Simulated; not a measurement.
# AlCl$_{3}$: random displacements

Theory: DFT PBE+D3(BJ), scalar-relativistic, plane waves, PAW. Settings: plane waves to 420 eV, k-mesh 6×6×4 (Γ-centred), Gaussian smearing 0.05 eV. No spin polarisation. Energies are free energies at this smearing, counted from the undisturbed cell; pressure is positive in compression.

Zero of the scan (relaxed at this level; it needn't be the usual structure):

```
Al Cl
1.0
     2.97067   -5.14243    0.00049
     2.97067    5.14243    0.00049
    -1.93327    0.00000    5.88348
Al Cl
2 6
Direct
  0.83343 0.16657 0.00000
  0.16657 0.83343 0.00000
  0.06991 0.42661 0.77422
  0.57339 0.93009 0.22578
  0.93009 0.57339 0.22578
  0.42661 0.06991 0.77422
  0.21588 0.21588 0.22760
  0.78412 0.78412 0.77240
```

The atoms are displaced (Å, in the unstrained cell):

| atom | ux | uy | uz |
| --- | --- | --- | --- |
| Al1 | -0.022 | -0.025 | 0.018 |
| Al2 | -0.018 | -0.039 | -0.011 |
| Cl3 | 0.000 | 0.026 | 0.010 |
| Cl4 | -0.004 | 0.000 | -0.037 |
| Cl5 | 0.015 | -0.021 | -0.048 |
| Cl6 | 0.031 | 0.032 | 0.002 |
| Cl7 | -0.023 | 0.044 | 0.018 |
| Cl8 | 0.022 | -0.017 | 0.048 |

Strain (Voigt, engineering shear): (-0.0004, 0.0439, 0.0796, -0.0790, 0.0525, 0.0286).

Task: What are the energy change, the stress and the forces?

Result: ΔE = 69.3 meV/atom; stress (xx, yy, zz, yz, xz, xy; compression positive) (-2.16, -4.80, -5.31, 1.65, -0.93, -1.39) GPa; gap on the mesh 4.51 eV.
```csv
atom,Fx (eV/Å),Fy,Fz
Al1,0.25,-0.27,-0.18
Al2,0.41,0.53,-0.13
Cl3,0.08,-0.07,0.38
Cl4,-0.05,0.64,-0.69
Cl5,-0.25,0.02,-0.17
Cl6,-0.34,-0.75,1.08
Cl7,-0.44,-0.14,-1.03
Cl8,0.34,0.04,0.74
```

Cost: 1 run of about 0.78 core-minutes, on Arm Neoverse V2 (shared hosts).